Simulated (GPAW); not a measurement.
# TiTeSe (P3m1) in GPAW: convergence with k mesh

Aim: find how far k mesh must go before the results for TiTeSe settle, at PBE. This setting moves, with any that are tied to it; all else stays.

Program: GPAW 26.7.0. These are calculated values, not measurements. Logs are shortened: lines on timing, memory, paths and dates and some standing lists are left out, and cuts for length are marked. The log counts tension as positive stress, the text compression.

## 1. The crystal as given

It takes space group P3m1 (No. 156, trigonal). The conventional cell has a = 3.685 Å, b = 3.685 Å, c = 6.635 Å, α = 90.00°, β = 90.00°, γ = 120.00°. Te (site symmetry 3m) is surrounded by 3 Ti at 2.79 Å. Se (site symmetry 3m) is surrounded by 3 Ti at 2.54 Å. Ti (site symmetry 3m) has 3 Se at 2.54 Å and 3 Te at 2.79 Å as nearest neighbours.

The cell comes from a database or a generator and needn't be the stable form of this composition.

## 2. With k mesh 2 × 2 × 1

File run.py:

```python
from ase.dft.bandgap import bandgap
from ase.io import read, write
from ase.units import GPa
from gpaw import GPAW, PW

atoms = read('POSCAR')

calc = GPAW(mode=PW(600),
            xc='PBE',
            kpts={'size': (2, 2, 1), 'gamma': True},
            occupations={'name': 'fermi-dirac', 'width': 0.05},
            nbands=24,
            convergence={'density': 1e-05, 'energy': 1e-05},
            maxiter=100,
            txt='gpaw.txt')
atoms.calc = calc
energy = atoms.get_potential_energy()
forces = atoms.get_forces()
stress = atoms.get_stress()
calc.write('gs.gpw')
write('result.traj', atoms)
print(f'Energy: {energy:.6f} eV')
print('Forces (eV/A):')
print(forces.round(4))
print('Stress (GPa):', (stress / GPa).round(3))
print('Fermi level:', round(calc.get_fermi_level(), 4), 'eV')
print(f'Gap: {bandgap(calc)[0]:.4f} eV, direct: {bandgap(calc, direct=True)[0]:.4f} eV')
```

File POSCAR:

```
TiTeSe
1.0
    3.6851279116      0.0000000000      0.0000000000
   -1.8425639558      3.1914143876      0.0000000000
    0.0000000000      0.0000000000      6.6347506049
Te Se Ti
1 1 1
Direct
    0.6666666667      0.3333333333      0.2516679400
    0.3333333333      0.6666666667      0.7696176800
    0.0000000000      0.0000000000      0.9787153900
```

Potentials or basis: GPAW PAW data sets (gpaw-data 1.2.1), pw.

Started as:

```console
$ OMP_NUM_THREADS=1 python run.py
```

gpaw.txt:

```text
__  _  _
 | _ |_)|_||  |
 |__||  | ||/\| - 26.7.0

Input parameters:
  mode=PW(ecut=600.0),
  convergence={'density': 1e-05, 'energy': 1e-05},
  kpts=MonkhorstPack(size=(2, 2, 1), gamma=True),
  maxiter=100,
  nbands=24,
  occupations=Occupations(name='fermi-dirac', width=0.05),
  xc=XC(name='PBE')

Diagonalizing LCAO Hamiltonian
Converting LCAO to pw mode

       Ti
        Se

            Te

Atoms  # Å, Bohr magnetons
|   | symbol |         x |        y |        z |    initial magnetic moments |
|---|--------|-----------|----------|----------|-----------------------------|
| 0 |     Te |  1.842564 | 1.063805 | 1.669754 | ( 0.0000,  0.0000,  0.0000) |
| 1 |     Se | -0.000000 | 2.127610 | 5.106221 | ( 0.0000,  0.0000,  0.0000) |
| 2 |     Ti |  0.000000 | 0.000000 | 6.493533 | ( 0.0000,  0.0000,  0.0000) |

Unit cell  # Å
| periodic |         x |        y |        z |  lengths |     angles |
|----------|-----------|----------|----------|----------|------------|
|      yes |  3.685128 | 0.000000 | 0.000000 | 3.685128 |  90.000000 |
|      yes | -1.842564 | 3.191414 | 0.000000 | 3.685128 |  90.000000 |
|      yes |  0.000000 | 0.000000 | 6.634751 | 6.634751 | 120.000000 |

Number of symmetries: 6
Symmetry operations  # r_c * U_cc + t_c -> r_c
|   | kind |            matrix            |
|---|------|------------------------------|
| 0 |  σ   |  1, 1, 0,  0,-1, 0,  0, 0, 1 |
| 1 |  E   |  1, 0, 0,  0, 1, 0,  0, 0, 1 |
| 2 |  C3  |  0, 1, 0, -1,-1, 0,  0, 0, 1 |
| 3 |  σ   |  0,-1, 0, -1, 0, 0,  0, 0, 1 |
| 4 |  σ   | -1, 0, 0,  1, 1, 0,  0, 0, 1 |
| 5 |  C3  | -1,-1, 0,  1, 0, 0,  0, 0, 1 |

BZ-sampling:
  Number of BZ points: 4
  Number of IBZ points: 2

  Monkhorst-Pack size: [2, 2, 1]
  Monkhorst-Pack shift: [0.25, 0.25, 0.0]

K-points  # in reciprocal-cell coordinates
|   |                                coordinates |     weight |
|---|--------------------------------------------|------------|
| 0 | (  0.00000000,   0.00000000,   0.00000000) | 0.25000000 |
| 1 | (  0.50000000,   0.50000000,   0.00000000) | 0.75000000 |

Plane wave coefficients: 2625
Cutoff: 600.0 eV

Spin-components: 1 (collinear spins)
Bands:           24
Projectors:      16
Spin-degeneracy: 2
Datatype:        complex128

Parallelization:
  kpt:    1
  domain: 1
  band:   1

Density:
  Valence electrons: 24.0
  Components: 1
  Grid points: [21 21 40]
  Charge: 0.0  # |e|

Potential:
  Grid points: [21 21 40]

species:
  Te:
    name:    Tellurium
    Z:       52.0
    valence: 6
    core:    46
    charge:  0.0  # [|e|]
    compensation charges:
      type: gauss
      rc: 0.36  # [Å]
      lmax: 2
    cutoffs:
      filter: 2.09  # [Å]
      core: 3.17  # [Å]
    projectors
    | kind |    occ | energy [eV] | rcut [Å] |
    |------|--------|-------------|----------|
    |   5s |  2.000 |     -15.089 |    1.180 |
    |   5p |  4.000 |      -5.955 |    1.196 |
    |    s |        |      12.123 |    1.180 |
    |    p |        |      21.256 |    1.196 |
    |    d |        |       0.000 |    1.238 |

    Using partial waves for Te as LCAO basis

  Se:
    name:    Selenium
    Z:       34.0
    valence: 6
    core:    28
    charge:  0.0  # [|e|]
    compensation charges:
      type: gauss
      rc: 0.27  # [Å]
      lmax: 2
    cutoffs:
      filter: 1.77  # [Å]
      core: 2.67  # [Å]
    projectors
    | kind |    occ | energy [eV] | rcut [Å] |
    |------|--------|-------------|----------|
    |   4s |  2.000 |     -17.277 |    0.847 |
    |   4p |  4.000 |      -6.512 |    1.005 |
    |    s |        |       9.935 |    0.847 |
    |    p |        |      20.699 |    1.005 |
    |    d |        |       0.000 |    0.847 |

    Using partial waves for Se as LCAO basis

  Ti:
    name:    Titanium
    Z:       22.0
    valence: 12
    core:    10
    charge:  0.0  # [|e|]
    compensation charges:
      type: gauss
      rc: 0.38  # [Å]
      lmax: 2
    cutoffs:
      filter: 2.23  # [Å]
      core: 1.02  # [Å]
    projectors
    | kind |    occ | energy [eV] | rcut [Å] |
    |------|--------|-------------|----------|
    |   3s |  2.000 |     -62.623 |    1.270 |
    |   4s |  2.000 |      -4.466 |    1.270 |
    |   3p |  6.000 |     -38.862 |    1.058 |
    |   4p |  0.000 |      -1.466 |    1.058 |
    |   3d |  2.000 |      -4.258 |    1.058 |
    |    d |        |      22.953 |    1.058 |

    Using partial waves for Ti as LCAO basis

Reference energy: -274118.229846  # eV

eigensolver:
  PPCG
  Converge bands: occupied
  niter=2

density mixing:
  MSR1-Mixer
  Pratt-step length: 0.05
  Maximum mixing coefficient: 0.75
  Old densities: 10
  SVD Regularization: 0.005
  Good broyden scale: 1.0
  Trust region scale: 1.0
  Backstep threshold: 4.0
  History deletion threshold: 6.0
  Fourier metric: weight=20.0, sigma=0.015

occupation numbers:
  Fermi-Dirac:
    width: 0.0500  # eV

poisson solver:
  ecut: 4800.0  # eV

xc functional:
  name: PBE with 2 nearest neighbor stencil

convergence criteria:
- Maximum integral of absolute [dens]ity change: 1e-05 electrons / valence electron
- Maximum [total energy] change in last 3 cyles: 1e-05 eV / valence electron
- Maximum integral of absolute [eigenst]ate change: 4e-08 eV^2 / valence electron
maximum number of iterations: 100

SCF iterations
|iter     | |      energy | eigst |  dens |
|---------|-|-------------|-------|-------|
|iter:   1| |  -15.372983 | +0.14 |       |
|iter:   2| |  -15.289879 | -2.26 | -1.21 |
|iter:   3| |  -15.103616 | -2.00 | -1.25 |
|iter:   4| |  -15.110119 | -2.62 | -1.61 |
|iter:   5| |  -15.083609 | -2.97 | -1.68 |
|iter:   6| |  -15.083202 | -3.81 | -2.08 |
|iter:   7| |  -15.083112 | -4.89 | -2.85 |
|iter:   8| |  -15.083190c| -5.72 | -3.22 |
|iter:   9| |  -15.083172c| -6.68 | -3.78 |
|iter:  10| |  -15.083171c| -7.89c| -4.43 |
|iter:  11| |  -15.083171c| -8.37c| -5.06c|

Converged in 11 steps
Energy contributions relative to reference atoms: (reference = -274118.229846)

Energy contributions:
  Kinetic:          22.409587
  Coulomb:         -22.070700
  Zero:              0.114121
  External:          0.000000
  Xc:              -15.510738
  Entropy:          -0.050883
  Spinorbit:         0.000000
  ----------------------------
  Free energy:     -15.108612
  Extrapolated:    -15.083171

dipole moment: (-4.713678, -10.777585, 17.242686)  # |e|*Ang

Fermi level: 6.225
Eigenvalues  # (at kpt = [0.000, 0.000, 0.000])
| band index |      eig [eV] | occ [0-2] |
|------------|---------------|-----------|
|          0 |       -51.232 |     2.000 |
|        ... |               |           |
|          2 |       -27.548 |     2.000 |
|          3 |       -27.429 |     2.000 |
|          4 |        -7.551 |     2.000 |
|          5 |        -5.970 |     2.000 |
|          6 |         0.866 |     2.000 |
|          7 |         3.623 |     2.000 |
[... 8 lines left out ...]
|         16 |         9.258 |     0.000 |
|         17 |        10.544 |     0.000 |
|        ... |               |           |
|         23 |        16.846 |     0.000 |

No gap
No difference between direct/indirect transitions

Forces  # eV/Ang
|       x |        y |        z |
|---------|----------|----------|
| 0.00000 | -0.00000 |  1.07767 |  # Te   0
| 0.00000 |  0.00000 | -0.23109 |  # Se   1
| 0.00000 | -0.00000 | -0.84658 |  # Ti   2

Stress tensor  # eV/Ang^3
|         x |         y |         z |
|-----------|-----------|-----------|
|  0.001604 | -0.000000 | -0.000000 |
| -0.000000 |  0.001604 | -0.000000 |
| -0.000000 | -0.000000 | -0.012904 |

# Writing to gs.gpw (mode='')
```

Run time: 5.3 s. Hardware: 1 thread of Arm Neoverse V1, shared host; peak memory 0.16 GiB.

Results:

- Free energy: -15.1086 eV
- Pressure: 0.5 GPa
- Largest force: 1.078 eV/Å
- Band gap on the k mesh: none (metal or under the smearing width)

## 3. With k mesh 3 × 3 × 2

run.py: that of step 2 with these lines changed.

```diff
@@ -9,3 +9,3 @@
             xc='PBE',
-            kpts={'size': (2, 2, 1), 'gamma': True},
+            kpts={'size': (3, 3, 2), 'gamma': True},
             occupations={'name': 'fermi-dirac', 'width': 0.05},
```

POSCAR is that of step 2.

Potentials or basis: GPAW PAW data sets (gpaw-data 1.2.1), pw.

Started as:

```console
$ OMP_NUM_THREADS=1 python run.py
```

Run time: 10 s. Hardware: 1 thread of Arm Neoverse V1, shared host; peak memory 0.16 GiB.

Results:

```
Free energy            : -15.9412 eV
Pressure               : 0.4 GPa
Largest force          : 0.356 eV/Å
Band gap on the k mesh : none (metal or under the smearing width)
```

## 4. With k mesh 4 × 4 × 2

run.py: that of step 3 with these lines changed.

```diff
@@ -9,3 +9,3 @@
             xc='PBE',
-            kpts={'size': (3, 3, 2), 'gamma': True},
+            kpts={'size': (4, 4, 2), 'gamma': True},
             occupations={'name': 'fermi-dirac', 'width': 0.05},
```

POSCAR is that of step 3.

Started as:

```console
$ OMP_NUM_THREADS=1 python run.py
```

Wall time 13 s (1 thread of Arm Neoverse V1, shared host); peak memory 0.17 GiB.

Results:

```yaml
Free_energy: -16.0778 eV
Pressure: 0.2 GPa
Largest_force: 0.275 eV/Å
Band_gap_on_the_k_mesh: none (metal or under the smearing width)
```

## 5. With k mesh 5 × 5 × 3

run.py: that of step 4 with these lines changed.

```diff
@@ -9,3 +9,3 @@
             xc='PBE',
-            kpts={'size': (4, 4, 2), 'gamma': True},
+            kpts={'size': (5, 5, 3), 'gamma': True},
             occupations={'name': 'fermi-dirac', 'width': 0.05},
```

POSCAR is that of step 4.

Started as:

```console
$ OMP_NUM_THREADS=1 python run.py
```

Run time: 18 s. Hardware: 1 thread of Arm Neoverse V1, shared host; peak memory 0.17 GiB.

The run converged. Its results:

```
Free energy            : -16.1209 eV
Pressure               : 0.2 GPa
Largest force          : 0.207 eV/Å
Band gap on the k mesh : none (metal or under the smearing width)
```

## 6. With k mesh 6 × 6 × 3

run.py: that of step 5 with these lines changed.

```diff
@@ -9,3 +9,3 @@
             xc='PBE',
-            kpts={'size': (5, 5, 3), 'gamma': True},
+            kpts={'size': (6, 6, 3), 'gamma': True},
             occupations={'name': 'fermi-dirac', 'width': 0.05},
```

POSCAR is that of step 5.

Potentials or basis: GPAW PAW data sets (gpaw-data 1.2.1), pw.

Started as:

```console
$ OMP_NUM_THREADS=1 python run.py
```

Wall time 24 s (1 thread of Arm Neoverse V1, shared host); peak memory 0.18 GiB.

Results (log left out):

* Free energy: -16.1350 eV
* Pressure: 0.2 GPa
* Largest force: 0.186 eV/Å
* Band gap on the k mesh: none (metal or under the smearing width)

## 7. With k mesh 8 × 8 × 4

run.py: that of step 6 with these lines changed.

```diff
@@ -9,3 +9,3 @@
             xc='PBE',
-            kpts={'size': (6, 6, 3), 'gamma': True},
+            kpts={'size': (8, 8, 4), 'gamma': True},
             occupations={'name': 'fermi-dirac', 'width': 0.05},
```

POSCAR is that of step 6.

Started as:

```console
$ OMP_NUM_THREADS=1 python run.py
```

Wall time 47 s (1 thread of Arm Neoverse V1, shared host); peak memory 0.21 GiB.

The run converged. Its results:

```
Free energy            : -16.1417 eV
Pressure               : 0.2 GPa
Largest force          : 0.181 eV/Å
Band gap on the k mesh : none (metal or under the smearing width)
```

## 8. With k mesh 9 × 9 × 5

run.py: that of step 7 with these lines changed.

```diff
@@ -9,3 +9,3 @@
             xc='PBE',
-            kpts={'size': (8, 8, 4), 'gamma': True},
+            kpts={'size': (9, 9, 5), 'gamma': True},
             occupations={'name': 'fermi-dirac', 'width': 0.05},
```

POSCAR is that of step 7.

Started as:

```console
$ OMP_NUM_THREADS=1 python run.py
```

It took 66 s on 1 thread of Arm Neoverse V1, shared host; peak memory 0.23 GiB.

It converged, with:

```yaml
Free_energy: -16.1417 eV
Pressure: 0.2 GPa
Largest_force: 0.188 eV/Å
Band_gap_on_the_k_mesh: none (metal or under the smearing width)
```

## 9. With k mesh 11 × 11 × 6

run.py: that of step 8 with these lines changed.

```diff
@@ -9,3 +9,3 @@
             xc='PBE',
-            kpts={'size': (9, 9, 5), 'gamma': True},
+            kpts={'size': (11, 11, 6), 'gamma': True},
             occupations={'name': 'fermi-dirac', 'width': 0.05},
```

POSCAR is that of step 8.

Potentials or basis: GPAW PAW data sets (gpaw-data 1.2.1), pw.

Started as:

```console
$ OMP_NUM_THREADS=1 python run.py
```

Wall time 1.8 min (1 thread of Arm Neoverse V1, shared host); peak memory 0.29 GiB.

It converged, with:

| Item | Value |
| --- | --- |
| Free energy | -16.1412 eV |
| Pressure | 0.2 GPa |
| Largest force | 0.200 eV/Å |
| Band gap on the k mesh | none (metal or under the smearing width) |

## 10. Summary

| k mesh | energy less the tightest run, at zero smearing (meV/atom) | pressure (GPa) | largest force (eV/Å) | SCF cycles | CPU time (s) | peak memory (GiB) |
| --- | --- | --- | --- | --- | --- | --- |
| 2 × 2 × 1 | 351.08 | 0.52 | 1.078 | 11 | 5.3 | 0.16 |
| 3 × 3 × 2 | 71.56 | 0.40 | 0.356 | 11 | 10 | 0.16 |
| 4 × 4 × 2 | 21.38 | 0.22 | 0.275 | 11 | 13 | 0.17 |
| 5 × 5 × 3 | 7.21 | 0.22 | 0.207 | 11 | 18 | 0.17 |
| 6 × 6 × 3 | 2.20 | 0.24 | 0.186 | 11 | 24 | 0.18 |
| 8 × 8 × 4 | -0.29 | 0.22 | 0.181 | 11 | 47 | 0.21 |
| 9 × 9 × 5 | -0.16 | 0.22 | 0.188 | 11 | 66 | 0.23 |
| 11 × 11 × 6 | 0.00 | 0.21 | 0.200 | 11 | 110 | 0.29 |

Against the tightest run, the energy stays within 1 meV/atom from 8 × 8 × 4 on; the pressure stays within 0.1 GPa from 4 × 4 × 2 on. Not settled before the last step: the largest force (to 0.005 eV/Å). Meshes of other sizes hit other points, so gaps and Fermi surfaces needn't settle smoothly. The tightest run that finished is the yardstick and may itself not be fully converged.

Caveats: this functional lacks dispersion, which binds the layers, so the pressure and a relaxed spacing across them are unreliable.
